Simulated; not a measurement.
GdRh: energy less free atoms and pressure against volume per atom

Results calculated with an electronic-structure code, not measured. Periodic Kohn-Sham DFT of a crystal at fixed atoms; pressure and stress are positive in compression; the energy is the free energy less that of spherical unpolarised free atoms; site moments are those in the method's own spheres, positive along +z.

Cell of the first row (space group Pm-3m, No. 221):
```
CELL_PARAMETERS angstrom
3.36550 0.00000 0.00000
0.00000 3.36550 0.00000
0.00000 0.00000 3.36550
ATOMIC_POSITIONS crystal
Gd 0.00000 0.00000 0.00000
Rh 0.50000 0.50000 0.50000
```

Settings of every row: method all-electron LAPW; functional PBE; relativity scalar; k mesh 11x11x11; filling fermi-dirac; smearing width 0.03 eV; basis error target 0.25 meV/atom; nucleus gaussian.

Atom:
| element | start moment (bohr magneton) |
| --- | --- |
| Gd | 7 |
| Rh | 0 |

Limits: no spin-orbit coupling on heavy atoms; open f shell, the state may not be the lowest; with one magnetic atom in the cell only parallel moments are possible.

| row | volume per atom (Å³) | energy less free atoms (eV/atom) | pressure (GPa) |
| --- | --- | --- | --- |
| 1 | 19.059 | -11.4078 | 10.584 |
| 2 | 19.86 | ? | ? |
| 3 | 20.265 | -11.4558 | 2.601 |
| 4 | 20.67 | -11.4596 | 0.427 |
| 5 | 21.481 | -11.452 | -3.295 |

Cell moment is 7.02 bohr magneton in every row.

Question: what energy less free atoms and pressure should row 2 give?

Worked fit of energy less free atoms. Take u = (V_r/V)^(2/3) − 1 with V_r = 20.468 Å³ an atom, which is twice the finite (Eulerian) strain; such expansions in the strain, on which the Birch-Murnaghan equation of state is built, carry the rest volume and the bulk modulus. The shown rows have u = 0.0487, 0.00667, -0.00653, -0.03169. Least squares give energy less free atoms = −11.45839 + 0.2873 × u + 15.433 × u² eV/atom; a straight line predicts inner rows, each left out in turn, worse (root mean square 0.016 against 2.1e-05 eV/atom). All shown rows lie on it to the printed digit. The withheld row has u = 0.02031, so the fit gives −11.45839 + 0.2873 × (0.02031) + 15.433 × (0.02031)² = -11.4462 eV/atom.

The calculation gave -11.4462 eV/atom. The fit meets it to the printed digit.

Worked fit of pressure. Take u = (V_r/V)^(2/3) − 1 with V_r = 20.468 Å³ an atom, which is twice the finite (Eulerian) strain; such expansions in the strain, on which the Birch-Murnaghan equation of state is built, carry the rest volume and the bulk modulus. The shown rows have u = 0.0487, 0.00667, -0.00653, -0.03169. Least squares give pressure = 1.4827 + 164.989 × u + 449.5 × u² GPa; a straight line predicts inner rows, each left out in turn, worse (root mean square 0.46 against 0.0049 GPa). The rows lie off it by 0.000, -0.002, 0.003, -0.001. The withheld row has u = 0.02031, so the fit gives 1.4827 + 164.989 × (0.02031) + 449.5 × (0.02031)² = 5.019 GPa.

The calculation gave 5.01 GPa. The fit lies 0.009 GPa (0.065 % of the column's range) above it; its largest miss of a shown row is 0.003 GPa.

Time and hardware: 5 timed runs behind this (inputs of 2 atoms) took 68 to 96 s of wall time each (median 72 s), on one thread (processor not recorded). The program was a development build.
